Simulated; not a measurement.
## A vibration from a frozen displacement in BaF$_{2}$

The calculation used an electronic-structure code, DFT PBEsol, scalar-relativistic, plane waves, PAW. Settings: plane waves to 420 eV, k-mesh 6×6×6 (Γ-centred), Gaussian smearing 0.05 eV. Spin–orbit coupling is left out, which matters for the heavy elements here. No spin polarisation. Energies are free energies at this smearing, counted from the undisturbed cell; pressure is positive in compression.

The undisturbed cell (as given, not relaxed at this level; it stands at -1.8 GPa):

```xyz
3
Lattice="0.0000 3.1000 3.1000 3.1000 0.0000 3.1000 3.1000 3.1000 0.0000" Properties=species:S:1:pos:R:3 pbc="T T T"
Ba    0.0000    0.0000    0.0000
F     1.5500    1.5500    1.5500
F     4.6501    4.6501    4.6501
```

Every F atom is moved by x along the Cartesian unit vector (0.707, -0.707, 0.000); the cell and all other atoms stay fixed. The cell's volume is 59.58 Å³; the moved atoms weigh 37.997 u together and the others 137.327 u. Some rows repeat others by symmetry and weren't run.

| x (Å) | ΔE (meV/cell) | total force on the moved atoms along the move (eV/Å) | pressure (GPa) |
| --- | --- | --- | --- |
| -0.1000 | 15.02 | 0.3041 | -1.5271 |
| -0.0875 | 11.47 | 0.2645 | -1.5795 |
| -0.0750 | 8.40 | 0.2257 | -1.6248 |
| -0.0625 | 5.82 | 0.1872 | -1.6631 |
| -0.0500 | 3.72 | 0.1493 | -1.6943 |
| -0.0375 | 2.09 | 0.1117 | -1.7187 |
| -0.0250 | 0.93 | 0.0744 | -1.7361 |
| -0.0125 | 0.23 | 0.0371 | -1.7465 |
| 0.0000 | 0.00 | 0.0000 | -1.7500 |
| 0.0125 | 0.23 | -0.0371 | -1.7465 |
| 0.0250 | 0.93 | -0.0744 | -1.7361 |
| 0.0375 | 2.09 | -0.1117 | -1.7187 |
| 0.0500 | 3.72 | -0.1493 | -1.6943 |
| 0.0625 | 5.82 | -0.1872 | -1.6631 |
| 0.0750 | 8.40 | -0.2257 | -1.6248 |
| 0.0875 | 11.47 | -0.2645 | -1.5795 |
| 0.1000 | 15.02 | -0.3041 | -1.5271 |

Q: What frequency belongs to this motion?

A: The force constant is k = −dF/dx = 2.964 eV/Å², from the parabola through x = -0.0125, 0 and 0.0125. In every cell the moved atoms swing against the rest, so the mass is μ = m₁m₂/(m₁ + m₂) = 29.762 u, and ν̃ = 521.5 cm⁻¹ × √(|k|/μ) = 165 cm⁻¹, at this cell's pressure of -1.8 GPa. To first order in x, and within 1 %, the force on every atom lies along the move and, within each of the two groups, in proportion to the atom's mass, so this is itself a mode at the zone centre of this cell, taken without macroscopic field (the transverse frequency in a polar insulator).

Q: How far does the harmonic law reach?

A: At x = -0.100 Å, kx²/2 = 14.82 meV against the computed 15.02 meV (+1.3 %): the well is still close to harmonic there.

Time and hardware: 9 of the runs behind this (PBEsol single point; inputs of 3 atoms) took 1.1 to 4.1 s of wall time each (median 3.4 s), on one thread (processor not recorded). The program was a development build.
